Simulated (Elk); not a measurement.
**AgAu: equation of state with PBE**

Crystal: AgAu.

```
Au Ag
1.0
     1.45759    0.84154    4.73064
    -1.45759    0.84154    4.73064
     0.00000   -1.68308    4.73064
Au Ag
1 1
Cartesian
  0.0000 0.0000 7.0960
  0.0000 0.0000 0.0000
```

The cell comes from a database or a generator and needn't be the stable form of this composition.

```yaml
Program: Elk 11.2.3 (patched build)
Task: equation of state
Functional: PBE
Potentials_or_basis: APW+lo converged
rgkmax: 10
k_mesh: 11 × 11 × 11
Occupations: fermi-dirac, width 0.05 eV
Spin: no spin polarisation
Muffin-tin_radii: Au 2.58, Ag 2.4 bohr
gmaxvr: 20
lmaxapw: 10
lmaxo: 10
nrmtscf: 1.5
nxlo: 2
lorbcnd: yes
nempty: 8
epspot: 1e-06
epsengy: 1e-05
maxscl: 120
tforce: yes
```

* Equilibrium volume: 17.84 Å³/atom
* Bulk modulus at fixed shape and positions: 115 GPa
* Pressure derivative of the bulk modulus: 5.9

Energy against volume, from the lowest point:
| volume (Å³/atom) | energy (meV/atom) |
| --- | --- |
| 16.364 | 53.24 |
| 16.712 | 29.57 |
| 17.060 | 13.39 |
| 17.408 | 3.81 |
| 17.756 | 0.00 |
| 18.104 | 1.17 |
| 18.453 | 6.77 |

All runs of the series together: 68 min on 2 threads of Intel(R) Xeon(R) Processor @ 2.50GHz (Skylake/Cascade Lake), with other jobs on the host.

Caveat: the cell was scaled at fixed shape and fractional positions, which overstates the stiffness of a crystal with free parameters, most of all of layers and chains. Spin-orbit coupling is left out, which matters for the levels of Au.
